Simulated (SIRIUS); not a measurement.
The system is BaH2.

```
Ba H
1.0
     4.46203    0.00000    0.00000
    -2.23101    3.86423    0.00000
     0.00000    0.00000    6.05529
Ba H
2 4
Direct
  0.33333 0.66667 0.25000
  0.66667 0.33333 0.75000
  0.00000 0.00000 0.00000
  0.00000 0.00000 0.50000
  0.66667 0.33333 0.25000
  0.33333 0.66667 0.75000
```

The cell comes from a database or a generator and needn't be the stable form of this composition.

Base run:

```yaml
Program: SIRIUS 7.12.0
Functional: PBEsol
Potentials_or_basis: PseudoDojo 0.4.1 PBE standard (scalar relativistic)
Cutoff: 983 eV
Density_cutoff: 3932 eV
k_mesh: 5 × 5 × 4
Occupations: fermi-dirac, width 0.05 eV
Spin: no spin polarisation
```

Its results: band gap on the k mesh 1.72 eV; pressure -2.0 GPa.

Task: The run is repeated on the same cell with these changes: functional from PBEsol to LDA; libxc names from ["XC_GGA_X_PBE_SOL", "XC_GGA_C_PBE_SOL"] to ["XC_LDA_X", "XC_LDA_C_PW"]. What comes out?

Result: Band gap on the k mesh 1.62 eV; pressure -3.1 GPa.

Caveats: this release of the barium file is off; the potentials were made for another functional, which shifts forces and pressure; spin-orbit coupling is left out, which moves the levels of the heavy elements; an odd mesh through Γ misses points on the zone boundary, where band edges often lie.

Wall-clock times with 6 atoms in the input: PBEsol single point, 52 s; LDA single point, 52 s. They ran on one thread of AMD EPYC 7R43 (Zen 3). Each time covers all that its run computed. The hosts were shared with other jobs, which can slow a run.
